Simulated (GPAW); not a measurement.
# TePtSe (P3m1) in GPAW: further runs, part 2 of 2

GPAW 26.7.0. The steps go on from the part before.

### Step 4. Relaxation of cell and atoms, PBEsol+D3

run.py reads:

```python
from ase import Atoms
from ase.calculators.mixing import SumCalculator
from ase.filters import FrechetCellFilter
from ase.io import write
from ase.optimize import BFGS
from dftd3.ase import DFTD3
from gpaw import GPAW, PW, setup_paths

setup_paths.insert(0, '.')

atoms = Atoms(['Pt', 'Te', 'Se'],
              cell=[[3.9076674072, 0.0, 0.0],
                    [-1.9538337036, 3.3841392442, 0.0],
                    [0.0, 0.0, 5.34241448]],
              scaled_positions=[[0.3333333333, 0.6666666667, 0.99248566],
                                [0.0, 0.0, 0.25261467],
                                [0.6666666667, 0.3333333333, 0.75489867]],
              pbc=True)

calc = GPAW(mode=PW(600),
            xc='PBEsol',
            kpts={'size': (6, 6, 4), 'gamma': True},
            occupations={'name': 'fermi-dirac', 'width': 0.05},
            nbands=26,
            convergence={'density': 1e-05, 'forces': 0.0001},
            maxiter=150,
            txt='gpaw.txt')
atoms.calc = SumCalculator([calc, DFTD3(method='pbesol', damping='d3zero')])
opt = BFGS(FrechetCellFilter(atoms), trajectory='relax.traj', logfile='-')
done = opt.run(fmax=0.02, steps=60)
calc.write('gs.gpw')
write('result.traj', atoms)
print('Converged:', done)
print('Cell:', atoms.cell.cellpar().round(4))
print('Volume:', round(atoms.get_volume(), 4))
print(atoms.get_scaled_positions().round(5))
```

Potentials or basis: PAW data sets generated in the run's folder for this functional, pw.

Started as:

```bash
$ gpaw-setup -f PBEsol Pt Se Te
$ OMP_NUM_THREADS=1 python run.py
```

gpaw.txt:

```text
__  _  _
 | _ |_)|_||  |
 |__||  | ||/\| - 26.7.0

Input parameters:
  mode=PW(ecut=600.0),
  convergence={'density': 1e-05, 'forces': 0.0001},
  kpts=MonkhorstPack(size=(6, 6, 4), gamma=True),
  maxiter=150,
  nbands=26,
  occupations=Occupations(name='fermi-dirac', width=0.05),
  xc=XC(name='PBEsol')

Diagonalizing LCAO Hamiltonian
Converting LCAO to pw mode

         Pt

             Se

       Te

Atoms  # Å, Bohr magnetons
|   | symbol |         x |        y |        z |    initial magnetic moments |
|---|--------|-----------|----------|----------|-----------------------------|
| 0 |     Pt | -0.000000 | 2.256093 | 5.302270 | ( 0.0000,  0.0000,  0.0000) |
| 1 |     Te |  0.000000 | 0.000000 | 1.349572 | ( 0.0000,  0.0000,  0.0000) |
| 2 |     Se |  1.953834 | 1.128046 | 4.032982 | ( 0.0000,  0.0000,  0.0000) |

Unit cell  # Å
| periodic |         x |        y |        z |  lengths |     angles |
|----------|-----------|----------|----------|----------|------------|
|      yes |  3.907667 | 0.000000 | 0.000000 | 3.907667 |  90.000000 |
|      yes | -1.953834 | 3.384139 | 0.000000 | 3.907667 |  90.000000 |
|      yes |  0.000000 | 0.000000 | 5.342414 | 5.342414 | 120.000000 |

Number of symmetries: 6
Symmetry operations  # r_c * U_cc + t_c -> r_c
|   | kind |            matrix            |
|---|------|------------------------------|
| 0 |  σ   |  1, 1, 0,  0,-1, 0,  0, 0, 1 |
| 1 |  E   |  1, 0, 0,  0, 1, 0,  0, 0, 1 |
| 2 |  C3  |  0, 1, 0, -1,-1, 0,  0, 0, 1 |
| 3 |  σ   |  0,-1, 0, -1, 0, 0,  0, 0, 1 |
| 4 |  σ   | -1, 0, 0,  1, 1, 0,  0, 0, 1 |
| 5 |  C3  | -1,-1, 0,  1, 0, 0,  0, 0, 1 |

BZ-sampling:
  Number of BZ points: 144
  Number of IBZ points: 24
[... 193 lines left out ...]
|          5 |         1.033 |     2.000 |
|          6 |         1.848 |     2.000 |
|          7 |         1.848 |     2.000 |
|          8 |         3.909 |     2.000 |
|          9 |         3.910 |     2.000 |
|         10 |         5.089 |     2.000 |
[... 8 lines left out ...]
|         19 |        14.227 |     0.000 |
|         20 |        17.387 |     0.000 |
|        ... |               |           |
|         25 |        19.034 |     0.000 |

No gap
No difference between direct/indirect transitions

Stress tensor  # eV/Ang^3
|        x |         y |         z |
|----------|-----------|-----------|
| 0.015403 |  0.000000 |  0.000000 |
| 0.000000 |  0.015403 | -0.000000 |
| 0.000000 | -0.000000 |  0.021586 |

Forces  # eV/Ang
|        x |        y |        z |
|----------|----------|----------|
|  0.00000 |  0.00000 | -0.00372 |  # Pt   0
| -0.00000 | -0.00000 | -0.04559 |  # Te   1
|  0.00000 |  0.00000 |  0.04928 |  # Se   2

Interpolating wave functions to new cell

         Pt

             Se

       Te
[... 222 lines left out ...]
|          5 |         1.103 |     2.000 |
|          6 |         1.921 |     2.000 |
|          7 |         1.921 |     2.000 |
|          8 |         4.006 |     2.000 |
|          9 |         4.006 |     2.000 |
|         10 |         5.213 |     2.000 |
[... 8 lines left out ...]
|         19 |        14.380 |     0.000 |
|         20 |        17.559 |     0.000 |
|        ... |               |           |
|         25 |        19.237 |     0.000 |

No gap
No difference between direct/indirect transitions

Stress tensor  # eV/Ang^3
|        x |         y |         z |
|----------|-----------|-----------|
| 0.008088 |  0.000000 |  0.000000 |
| 0.000000 |  0.008088 | -0.000000 |
| 0.000000 | -0.000000 |  0.016423 |

Forces  # eV/Ang
|        x |        y |        z |
|----------|----------|----------|
|  0.00000 | -0.00000 | -0.02363 |  # Pt   0
| -0.00000 |  0.00000 |  0.08053 |  # Te   1
|  0.00000 | -0.00000 | -0.05691 |  # Se   2

Interpolating wave functions to new cell

         Pt

             Se

       Te
[... 3157 lines left out ...]
Stress tensor  # eV/Ang^3
|         x |         y |         z |
|-----------|-----------|-----------|
| -0.018644 | -0.000000 | -0.000000 |
| -0.000000 | -0.018644 |  0.000000 |
| -0.000000 |  0.000000 | -0.022361 |

Forces  # eV/Ang
|        x |        y |        z |
|----------|----------|----------|
| -0.00000 | -0.00000 | -0.03325 |  # Pt   0
| -0.00000 | -0.00000 | -0.04783 |  # Te   1
|  0.00000 |  0.00000 |  0.08108 |  # Se   2

# Writing to gs.gpw (mode='')
```

Results:

```yaml
Free_energy: -16.9951 eV
Relaxed_volume: 20.85 Å³/atom
Relaxed_cell: a = 3.888 Å, b = 3.888 Å, c = 4.779 Å, α = 90.00°, β = 90.00°, γ = 120.00°
Space_group_after_relaxing_to_0.05_Å: P3m1 (No. 156)
Energy_gained_by_relaxing: 67.8 meV/atom
Ionic_steps: 14
Pressure_after_relaxing: 0.1 GPa
Largest_force_after_relaxing: 0.019 eV/Å
Band_gap_on_the_k_mesh: none (metal or under the smearing width)
Dispersion_energy_per_atom: -0.357 eV
```

Forces in eV/Å, atoms in the order of the input:
```
Pt   0.000  0.000 -0.008
Te   0.000  0.000  0.019
Se   0.000  0.000 -0.011
```

The path:
| step | energy change (eV) | largest force (eV/Å) | pressure (GPa) | volume (Å³) |
| --- | --- | --- | --- | --- |
| 1 | 0.0000 | 0.0289 | -5.02 | 70.65 |
| 2 | -0.0213 | 0.1471 | -4.02 | 69.91 |
| 3 | -0.0691 | 0.6496 | 0.60 | 66.67 |
| 4 | -0.0818 | 0.6243 | 0.90 | 66.15 |
| 5 | -0.1365 | 0.4447 | 4.08 | 60.46 |
| 6 | -0.1678 | 0.2127 | 0.34 | 63.34 |
| 7 | -0.1742 | 0.2061 | 0.23 | 63.02 |
| 8 | -0.1845 | 0.2956 | 0.02 | 62.51 |
| 9 | -0.1910 | 0.2584 | -0.15 | 62.47 |
| 10 | -0.1980 | 0.2449 | -0.22 | 62.58 |
| 11 | -0.2003 | 0.2289 | -0.05 | 62.60 |
| 12 | -0.2023 | 0.1673 | 0.15 | 62.58 |
| 13 | -0.2032 | 0.0717 | 0.17 | 62.56 |
| 14 | -0.2033 | 0.0188 | 0.06 | 62.55 |

Final structure:
```yaml
crystal:
  lattice:
    - [3.88755, 0.00000, 0.00000]
    - [-1.94377, 3.36671, 0.00000]
    - [0.00000, 0.00000, 4.77927]
  atoms:
    - { symbol: Pt, position: [0.33333, 0.66667, 0.99132] }
    - { symbol: Te, position: [0.00000, 0.00000, 0.27685] }
    - { symbol: Se, position: [0.66667, 0.33333, 0.73182] }
```

Levels at points of the mesh, in eV from the Fermi level:
| k point | band 12 | band 13 | band 14 | band 15 | band 16 | band 17 |
| --- | --- | --- | --- | --- | --- | --- |
| (0.00, 0.00, 0.00) | -0.80 | -0.80 | 0.90 | 0.90 | 1.36 | 2.52 |
| (0.00, 0.00, 0.50) | -1.72 | -1.72 | -1.47 | 2.52 | 2.52 | 4.73 |
| (0.50, 0.50, 0.00) | -3.44 | -3.23 | -2.87 | 0.27 | 2.84 | 4.59 |
| (0.50, 0.50, 0.50) | -3.20 | -2.43 | -0.82 | 0.30 | 1.48 | 4.65 |

Caveat: the real-space grid changes only in steps as the cell moves; pairwise dispersion overbinds metals, which lowers pressure and volume.

### Step 5. Relaxation of cell and atoms, PBEsol+D3(BJ)

Edit run.py of step 4 so:

```diff
@@ -27,3 +27,3 @@
             txt='gpaw.txt')
-atoms.calc = SumCalculator([calc, DFTD3(method='pbesol', damping='d3zero')])
+atoms.calc = SumCalculator([calc, DFTD3(method='pbesol', damping='d3bj')])
 opt = BFGS(FrechetCellFilter(atoms), trajectory='relax.traj', logfile='-')
```

Started as:

```bash
$ gpaw-setup -f PBEsol Pt Se Te
$ OMP_NUM_THREADS=1 python run.py
```

It converged, with:

| Property | Result |
| --- | --- |
| Free energy | -17.4648 eV |
| Relaxed volume | 20.74 Å³/atom |
| Relaxed cell | a = 3.875 Å, b = 3.875 Å, c = 4.785 Å, α = 90.00°, β = 90.00°, γ = 120.00° |
| Space group after relaxing (to 0.05 Å) | P3m1 (No. 156) |
| Energy gained by relaxing | 73.6 meV/atom |
| Ionic steps | 13 |
| Pressure after relaxing | 0.0 GPa |
| Largest force after relaxing | 0.013 eV/Å |
| Band gap on the k mesh | none (metal or under the smearing width) |
| Dispersion energy per atom | -0.516 eV |

Forces in eV/Å, atoms in the order of the input:
```
Pt   0.000  0.000 -0.007
Te   0.000  0.000  0.013
Se   0.000  0.000 -0.006
```

The path:
| step | energy change (eV) | largest force (eV/Å) | pressure (GPa) | volume (Å³) |
| --- | --- | --- | --- | --- |
| 1 | 0.0000 | 0.0388 | -5.95 | 70.65 |
| 2 | -0.0295 | 0.1253 | -4.73 | 69.77 |
| 3 | -0.0874 | 0.7150 | 0.49 | 66.30 |
| 4 | -0.1010 | 0.6724 | 0.70 | 65.85 |
| 5 | -0.1721 | 0.3761 | 2.48 | 60.94 |
| 6 | -0.1892 | 0.2150 | 0.06 | 62.90 |
| 7 | -0.1935 | 0.1903 | 0.02 | 62.74 |
| 8 | -0.2097 | 0.2612 | 0.03 | 62.11 |
| 9 | -0.2134 | 0.2528 | -0.04 | 62.20 |
| 10 | -0.2172 | 0.2514 | -0.01 | 62.30 |
| 11 | -0.2193 | 0.1886 | 0.04 | 62.30 |
| 12 | -0.2206 | 0.0611 | 0.05 | 62.25 |
| 13 | -0.2208 | 0.0132 | 0.02 | 62.22 |

Final structure:
```
Pt Te Se
1.0
     3.87500    0.00000    0.00000
    -1.93750    3.35585    0.00000
     0.00000    0.00000    4.78466
Pt Te Se
1 1 1
Cartesian
  0.0000 2.2372 4.7411
  0.0000 0.0000 1.3236
  1.9375 1.1186 3.5046
```

Levels at points of the mesh, in eV from the Fermi level:
```
           k point  band 10  band 11  band 12  band 13  band 14  band 15  band 16  band 17  band 18  band 19
(0.00, 0.00, 0.00)    -3.89    -2.62    -0.80    -0.80     0.92     0.92     1.38     2.50     4.68     6.56
(0.00, 0.00, 0.50)    -3.96    -2.76    -1.71    -1.71    -1.46     2.54     2.54     4.71     5.68     5.68
(0.50, 0.50, 0.00)    -3.95    -3.65    -3.48    -3.26    -2.89     0.27     2.85     4.60     5.96     6.27
(0.50, 0.50, 0.50)    -3.53    -3.47    -3.23    -2.45    -0.84     0.31     1.51     4.62     5.01     7.54
```

Caveat: the real-space grid changes only in steps as the cell moves; pairwise dispersion overbinds metals, which lowers pressure and volume. Spin-orbit coupling is left out, which matters for the levels of Pt, Te.

### Step 6. The runs side by side

```csv
task,level,potentials or basis,cell,cutoff (eV),maxiter,convergence,optimizer,fmax,max steps,gap on the mesh (eV),pressure (GPa),relaxed volume (Å³/atom),largest force (eV/Å)
single point,LDA,"the program's PAW data sets (release 1.2.1) made for this functional, pw",as given,450,120,default,-,-,-,none,-5.4,-,0.24
relaxation of cell and atoms,PBEsol,"PAW data sets generated in the run's folder for this functional, pw",relaxed,600,150,density=1e-05 forces=0.0001,BFGS,0.02 eV/Å,60,none,0.0,21.80,0.01
relaxation of cell and atoms,PBEsol+D3,"PAW data sets generated in the run's folder for this functional, pw",relaxed,600,150,density=1e-05 forces=0.0001,BFGS,0.02 eV/Å,60,none,0.1,20.85,0.02
relaxation of cell and atoms,PBEsol+D3(BJ),"PAW data sets generated in the run's folder for this functional, pw",relaxed,600,150,density=1e-05 forces=0.0001,BFGS,0.02 eV/Å,60,none,0.0,20.74,0.01
```

Alike in all rows: no spin polarisation; k mesh 6 × 6 × 4; smearing fermi-dirac 0.05 eV.

Caveats: the real-space grid changes only in steps as the cell moves (some runs); pairwise dispersion overbinds metals, which lowers pressure and volume (some runs); the cutoff is short for stress and forces, so pressures can be off by a GPa or more (some runs).

Absolute energies hang on the potentials; compare differences alone.
